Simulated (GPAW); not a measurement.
Write an ASE script for GPAW 26.7.0 that does the following.

| Quantity | Value |
| --- | --- |
| Task | equation of state |
| Functional | PBE |
| Potentials or basis | GPAW PAW data sets (gpaw-data 1.2.1) |
| Cutoff | 600 eV |
| Basis | pw |
| k mesh | 8 × 8 × 8 |
| Occupations | fermi-dirac, width 0.05 eV |
| Spin | no spin polarisation |
| Maxiter | 150 |
| Eos scales | [0.94, 0.96, 0.98, 1.0, 1.02, 1.04, 1.06] |

Crystal: GaAs.

```
As Ga
1.0
     0.00000    2.82685    2.82685
     2.82685    0.00000    2.82685
     2.82685    2.82685    0.00000
As Ga
1 1
Direct
  0.75000 0.75000 0.75000
  0.00000 0.00000 0.00000
```

The input as run:

run.py

```python
from ase import Atoms
from ase.eos import EquationOfState
from ase.io import Trajectory
from ase.units import GPa
from gpaw import GPAW, PW

atoms = Atoms(['As', 'Ga'],
              cell=[[0.0, 2.82685, 2.82685],
                    [2.82685, 0.0, 2.82685],
                    [2.82685, 2.82685, 0.0]],
              scaled_positions=[[0.75, 0.75, 0.75],
                                [0.0, 0.0, 0.0]],
              pbc=True)

traj = Trajectory('eos.traj', 'w')
volumes, energies = [], []
for x in [0.94, 0.96, 0.98, 1.0, 1.02, 1.04, 1.06]:
    a = atoms.copy()
    a.set_cell(atoms.cell * x**(1 / 3), scale_atoms=True)
    calc = GPAW(mode=PW(600),
                xc='PBE',
                kpts={'size': (8, 8, 8), 'gamma': True},
                occupations={'name': 'fermi-dirac', 'width': 0.05},
                nbands=11,
                convergence={'density': 1e-05, 'energy': 1e-05},
                maxiter=150,
                txt=f'eos-{x:.2f}.txt')
    a.calc = calc
    energies.append(a.get_potential_energy(force_consistent=True))
    volumes.append(a.get_volume())
    p = -a.get_stress()[:3].mean() / GPa
    calc.write(f'eos-{x:.2f}.gpw')
    traj.write(a)
    print(f'{x:.2f} {volumes[-1]:10.4f} A^3 {energies[-1]:14.6f} eV {p:9.3f} GPa', flush=True)

v0, e0, B = EquationOfState(volumes, energies, eos='birchmurnaghan').fit()
print(f'V0 = {v0:.4f} A^3, E0 = {e0:.6f} eV, B0 = {B / GPa:.2f} GPa')
```

Potentials or basis: GPAW PAW data sets (gpaw-data 1.2.1), pw.

Run with:

```sh
$ OMP_NUM_THREADS=1 python run.py
```

It gave:

```yaml
Equilibrium_volume: "23.99 Å³/atom (rough: see the caveat)"
Bulk_modulus: 62 GPa (rough)
```

Caveat: the minimum lies near or beyond the end of the volumes run.

Run time: 54 s on 1 thread of Arm Neoverse V2, on a shared host, peak memory 0.2 GiB.
